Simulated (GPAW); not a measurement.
Runs of GPAW 26.7.0 on Ga. The structure is monoclinic, space group P2_1/m (No. 11). Conventional cell: a = 2.778 Å, b = 3.282 Å, c = 4.210 Å, α = 90.00°, β = 108.61°, γ = 90.00°. Around Ga (site symmetry m) lie 8 Ga at 2.71 to 2.84 Å. This isn't the form of Ga at room conditions, which is orthorhombic.

```csv
level,cell,target pressure,gap on the mesh (eV),pressure (GPa),relaxed volume (Å³/atom),largest force (eV/Å)
PBEsol+D3(BJ),relaxed,-,none,0.0,17.43,0.02
PBEsol,relaxed to 30 GPa,30 GPa,none,29.9,-,0.01
PBEsol+D3,relaxed,-,none,0.0,17.86,0.01
PBEsol,relaxed to 20 GPa,20 GPa,none,20.1,-,0.01
PBEsol,relaxed,-,none,0.0,18.23,0.01
PBEsol+D3(BJ)+ATM,relaxed,-,none,0.0,(a),0.01
PBEsol,relaxed to 5 GPa,5 GPa,none,5.0,-,0.01
PBEsol,relaxed to 10 GPa,10 GPa,none,10.0,-,0.01
```

Alike in all rows: task relaxation of cell and atoms; potentials or basis PAW data sets generated in the run's folder for this functional, pw; no spin polarisation; k mesh 9 × 7 × 6; cutoff (eV) 600; smearing fermi-dirac 0.05 eV.

Task: Estimate the missing entries.

Result: (a) 17.50.

Caveats: the real-space grid changes only in steps as the cell moves; pairwise dispersion overbinds metals, which lowers pressure and volume (some runs); the volume moved by over 15 % at a fixed basis, so the end points are rough (some runs).

A k mesh can miss the band edges, and the runs leave out spin-orbit coupling on Ga.

A gap of «none» marks a metal or a gap under the smearing width.

Timing: 8 timed runs behind this (inputs of 2 atoms) took 2 to 5.8 min of wall time each (median 3.3 min), on one thread of Arm Neoverse V2. Of these: PBEsol+D3 cell relaxation, 2 min; PBEsol+D3(BJ) cell relaxation, 2.6 min; PBEsol cell relaxation (5 runs), 2 to 5.8 min each. Each time covers all that its run computed. The hosts were shared with other jobs.
